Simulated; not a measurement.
Runs of the program on CaCo2As2. The structure is tetragonal, space group I4/mmm (No. 139). Conventional cell: a = 4.009 Å, b = 4.009 Å, c = 10.094 Å, α = 90.00°, β = 90.00°, γ = 90.00°. Around As (site symmetry 4mm) lie 4 Co at 2.31 Å. Co (site symmetry -4m2) is surrounded by 4 As at 2.31 Å. Ca (site symmetry 4/mmm) is surrounded by 8 As at 3.15 Å and 8 Co at 3.22 Å. The cell is a database's computed one.

| spin | k mesh | gap on the mesh (eV) | pressure (GPa) | moment (μB) | largest force (eV/Å) |
| --- | --- | --- | --- | --- | --- |
| collinear, ferromagnetic start | 9 × 9 × 9 | none | 2.5 | 1.35 | 0.37 |
| collinear, ferrimagnetic start | 9 × 9 × 9 | none | 2.5 | 1.35 | 0.37 |
| collinear, antiferromagnetic start | 9 × 9 × 9 | none | 2.5 | 1.35 | 0.37 |
| collinear, random start | 9 × 9 × 9 | none | 2.5 | 1.35 | 0.37 |
| off | 9 × 9 × 9 | none | (a) | - | 0.33 |
| non-collinear, random start | 7 × 7 × 7 | none | 2.5 | 1.34 | 0.37 |

Alike in all rows: task single point; level PBE; potentials or basis built-in PAW; cell as given; cutoff (eV) 420; smearing fermi-dirac 0.05 eV.

Question: Estimate the missing entries.

Answer: (a) 2.0.

Caveats: the starting moments weren't kept (some runs).

A k mesh can miss the band edges, and the runs leave out spin-orbit coupling on As.

A gap of «none» marks a metal or a gap under the smearing width.

Cost: 6 timed runs behind this (PBE single point; inputs of 5 atoms) took 7.8 s to 2.2 min of wall time each (median 55 s), on 2 threads of Arm Neoverse V1. Launch command: `dft run input.yaml --threads 2 --pin off --max-ram 5632MiB --backend cpu --events-out ev --progress --plain --runs-dir out`. The hosts were shared, so the times are rough. The program was a development build.
